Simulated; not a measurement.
Debugging a scan of the Hubbard U of TiTeS, space group P3m1 (Python API).

Script `plus_u_tites.py`:
```python
"""How the states of TiTeS follow the Hubbard U."""

import dft
from ase import Atoms
import numpy as np
import pandas as pd


def count_gap(report):
    # lowest empty less highest filled band, counting bands; zero where they overlap
    return max(report.get("gap_by_band_count_ev") or 0.0, 0.0)


def main() -> None:
    atoms = Atoms(
        ["Ti", "Te", "S"],
        scaled_positions=[
            (1 / 3, 2 / 3, 0.033265),
            (0.0, 0.0, 0.74701),
            (2 / 3, 1 / 3, 0.219724),
        ],
        cell=[
            (3.603501, 0.0, 0.0),
            (-1.801751, 3.120724, 0.0),
            (0.0, 0.0, 6.525586),
        ],
        pbc=True,
    )
    structure = dft.Crystal.from_ase(atoms)

    calculation = structure.calculation()
    calculation = calculation.functional("PBEsol")
    calculation = calculation.basis(17 * dft.Ha).kpoints(6, 6, 4, center="gamma")
    calculation = calculation.occupations("fixed").band_table()
    rows = []
    for u in [1.0, 3.0, 5.0, 7.0]:
        report = calculation.hubbard("Ti", "d", u_eff=u).run(threads=1).report
        shell = report["hubbard"]["n_scf"]
        rows.append((u, count_gap(report), sum(shell) / len(shell), report["n_iterations"]))
    print(pd.DataFrame(rows, columns=["U_eff eV", "gap by band count eV", "Ti d occupation (projector)", "iterations"]).round(4).to_string(index=False))
    print("eigenvalues of the first occupation matrix at the last U, by spin:")
    for channel in report["hubbard"]["n_eig"][0]:
        print("  ", " ".join(f"{n:.3f}" for n in channel))


if __name__ == "__main__":
    main()
```

Running `python plus_u_tites.py` prints:
```text
RunWarning: iter 2: σ=0 fill of 17 bands saw a band overlap (occupied 9.1692 eV > unoccupied 8.9795 eV) — on an unconverged iterate often a transient of an unconverged empty band; one that stands at the close is told there (band_overlap_at_count); if the run fails to converge, the spectrum is likely genuinely metallic at σ=0 — use a smearing of finite width or the tetrahedron method (which not every kind of run takes: see the entry of scf.occupations.method in the input reference), with at [...]
RunWarning: the bands overlap at the fill by count (17 filled at each k-point of a channel): the highest filled level, 8.838466 eV at k-index 0, stands 0.2256 eV over the lowest empty one, 8.612866 eV at k-index 13, so that a fill of the lowest levels lies lower and no gap is reported. A metal, or a carrier in a host's bands, wants a smearing of finite width or the tetrahedron method (`scf.occupations.method`). A defect's level that its images broaden is meant whole, and this fill is then the [...]
 U_eff eV  gap by band count eV  Ti d occupation (projector)  iterations
      1.0                0.0000                       2.7598          10
      3.0                0.0000                       2.6598          10
      5.0                0.1779                       2.5457          10
      7.0                0.4993                       2.4423          11
eigenvalues of the first occupation matrix at the last U, by spin:
   0.083 0.094 0.094 0.475 0.475
```
(Warnings from the package without file and line, shortened, repeats left out.)

The script ran to its end, but the result can't be trusted. Why?

The fault: fixed occupations, though the bands overlap at this level of theory. The correction:

```diff
--- before
+++ after
@@ -33,3 +33,3 @@
     calculation = calculation.basis(17 * dft.Ha).kpoints(6, 6, 4, center="gamma")
-    calculation = calculation.occupations("fixed").band_table()
+    calculation = calculation.occupations("fermi_dirac", width=0.05).band_table()
     rows = []
```

With that change:

```console
$ python plus_u_tites.py
 U_eff eV  gap by band count eV  Ti d occupation (projector)  iterations
      1.0                0.0000                       2.7589          11
      3.0                0.0000                       2.6609          10
      5.0                0.1703                       2.5476          10
      7.0                0.4994                       2.4423          12
eigenvalues of the first occupation matrix at the last U, by spin:
   0.083 0.094 0.094 0.475 0.475
```

Notes:
- The run is spin-unpolarised.
- A gap by band count of zero or less means overlapping bands, a metal.
- A Hubbard U without spin forces both spins into the same orbitals, which can open a gap or pick a state that a spin-polarised run wouldn't.
- The structure comes from a database of computed cells and needn't be a stable or known phase.
- Levels are Kohn-Sham eigenvalues on this mesh, without spin-orbit coupling.
- Shell occupations and the effect of U depend on the projectors; a run with no .spin step is spin-unpolarised, and each U may end in a state that isn't the lowest.
- Hardware and time: 24 s on 1 thread of Arm Neoverse V1 (shared host), peak memory 0.47 GiB.

(A comment or docstring line of the script was reworded after the run, the code is as it ran.)
